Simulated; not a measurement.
ZrO2:

```
CELL_PARAMETERS angstrom
6.63501 -1.99278 0.00000
6.63501 1.99278 0.00000
-2.07637 0.00000 6.74435
ATOMIC_POSITIONS crystal
Zr 0.89898 0.89898 0.78825
Zr 0.80723 0.80723 0.21205
Zr 0.19277 0.19277 0.78795
Zr 0.10102 0.10102 0.21175
O 0.94100 0.94100 0.12189
O 0.35592 0.35592 0.79075
O 0.87017 0.87017 0.49545
O 0.73976 0.73976 0.85403
O 0.26024 0.26024 0.14597
O 0.12983 0.12983 0.50455
O 0.64408 0.64408 0.20925
O 0.05900 0.05900 0.87811
```

The cell comes from a database or a generator and needn't be the stable form of this composition.

Base run:

* Program: an electronic-structure code
* Functional: RPBE
* Potentials or basis: built-in PAW
* Cutoff: 420 eV (not typed: the program's choice for these potentials)
* k mesh: 7 × 7 × 4
* Occupations: fermi-dirac, width 0.05 eV
* Spin: no spin polarisation

Its results: band gap on the k mesh 4.47 eV, indirect (least direct gap 4.68 eV); pressure 5.7 GPa; largest force 0.144 eV/Å.

The run is repeated on the same cell with these changes: functional from RPBE to PBE; cutoff from 420 eV (not typed: the program's choice for these potentials) to 350 eV. What comes out?

Band gap on the k mesh 4.43 eV, indirect (least direct gap 4.64 eV); pressure 2.6 GPa; largest force 0.097 eV/Å.

PBE binds more tightly than RPBE, so the same cell stands under less pressure.

Caveats: the PAW data sets come from PBE, with cores solved anew for the run's functional, which leaves a small shift of forces and pressure (some runs); odd divisions of the mesh miss points on the zone boundary, where band edges often lie, so the gap on the mesh can be too wide (some runs); the pressure holds a Pulay correction of +5.7 GPa for the finite cutoff (some runs); the cutoff lies under the one recommended for these potentials (some runs).

Wall-clock times with 12 atoms in the input: PBE single point, 5.8 s; RPBE band structure, 23 s. They ran on 4 threads of Arm Neoverse V2. Launch command: `dft run input.yaml --threads 4 --pin off --max-ram 11264MiB --backend cpu --events-out ev --progress --plain --runs-dir out`. Each time covers all that its run computed. The hosts were shared with other jobs. The program was a development build.
